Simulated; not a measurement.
The calculation used DFT r2SCAN, scalar-relativistic, plane waves, PAW.

Structure of KScO$_{2}$:

```
CELL_PARAMETERS angstrom
1.60661 0.92758 6.10465
-1.60661 0.92758 6.10465
0.00000 -1.85516 6.10465
ATOMIC_POSITIONS crystal
K 0.00000 0.00000 0.00000
Sc 0.50000 0.50000 0.50000
O 0.77403 0.77403 0.77403
O 0.22597 0.22597 0.22597
```

Settings: cutoff 500 eV, Γ-centred mesh 9×9×9 on the computed 4-atom cell, Gaussian smearing of 0.02 eV; no spin polarisation.

Levels along Γ–T–H2 | H0–L–Γ–S0 | S2–F–Γ, in eV from a zero inside the gap, sorted by energy at each point. Points in fractions of the primitive reciprocal vectors: Γ (0.000 0.000 0.000), T (0.500 0.500 0.500), H2 (0.818 0.182 0.500), H0 (0.500 -0.182 0.182), L (0.500 0.000 0.000), S0 (0.341 -0.341 0.000), S2 (0.659 0.000 0.341), F (0.500 0.000 0.500).
```
point k (1/Å, with 2π) band 13  band 14  band 15  band 16  band 17  band 18  band 19
    Γ             0.000    -4.08    -2.34    -2.12    -2.12     3.23     3.40     3.40
    -             0.257    -4.05    -2.67    -2.15    -2.15     3.42     3.42     3.51
    T             0.515    -4.03    -3.05    -2.19    -2.19     3.44     3.44     3.77
    -             1.136    -3.79    -3.30    -2.88    -2.29     3.27     3.32     4.40
   H2             1.758    -4.16    -3.25    -3.25    -3.04     3.20     4.08     4.24
   H0             1.758    -4.16    -3.25    -3.25    -3.04     3.20     4.08     4.24
    -             2.114    -3.60    -3.49    -3.18    -2.86     3.11     4.14     4.44
    L             2.470    -3.63    -3.25    -3.03    -2.90     2.73     3.99     4.34
    -             3.041    -3.80    -3.57    -2.60    -2.32     3.07     4.11     4.13
    Γ             3.612    -4.08    -2.34    -2.12    -2.12     3.23     3.40     3.40
    -             4.279    -3.97    -3.47    -2.97    -2.38     3.52     3.53     4.45
   S0             4.946    -4.21    -3.27    -3.25    -3.02     3.22     4.13     4.20
   S2             4.946    -4.21    -3.27    -3.25    -3.02     3.22     4.13     4.20
    -             5.256    -3.66    -3.42    -3.19    -2.78     2.58     4.15     4.51
    F             5.567    -3.74    -3.65    -2.77    -2.60     2.07     4.26     4.68
    -             6.157    -3.77    -3.61    -2.65    -2.45     3.01     4.04     4.12
    Γ             6.747    -4.08    -2.34    -2.12    -2.12     3.23     3.40     3.40
```

Cost: 1 run of about 1.2 core-minutes, on Arm Neoverse V1 (shared hosts).